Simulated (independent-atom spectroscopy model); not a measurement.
Simulated for a thin foil from relativistic binary-encounter-Bethe cross sections with tabulated yields, Coster-Kronig feeding and branching; no absorption or detector response. Only a fixed set of main lines is modelled (Kα, Kβ; from Sc Lℓ, Lη, Lα, Lβ1-4,6,15, Lγ1-3; from Gd Mα and Mβ, which are rough), and Siegbahn partners within 80 eV are merged at their weighted mean. Lines under 0.5 % are left out. Conditions: 80 keV beam, spectrum up to 40 keV.

Problem. Every element of the compound shows at least one peak. Which elements are present, and in what ratio?

```csv
energy (keV),relative intensity
0.277,38.5
0.525,100.0
3.313,87.5
3.590,10.1
```

In this model the signal per atom, relative to the largest, is 0.440 for the peak at 0.277, 0.571 for the peak at 0.525, 1.00 for the peak at 3.313.

Solution. KCO₂. Assignments: 0.277 C Kα1,2, 0.525 O Kα1,2, 3.313 K Kα1,2, 3.590 K Kβ1,3. Intensity over signal per atom gives C 38.5/0.440 ≈ 87, O 100.0/0.571 ≈ 170, K 87.5/1.00 ≈ 87, in the ratio 1 : 2 : 1.
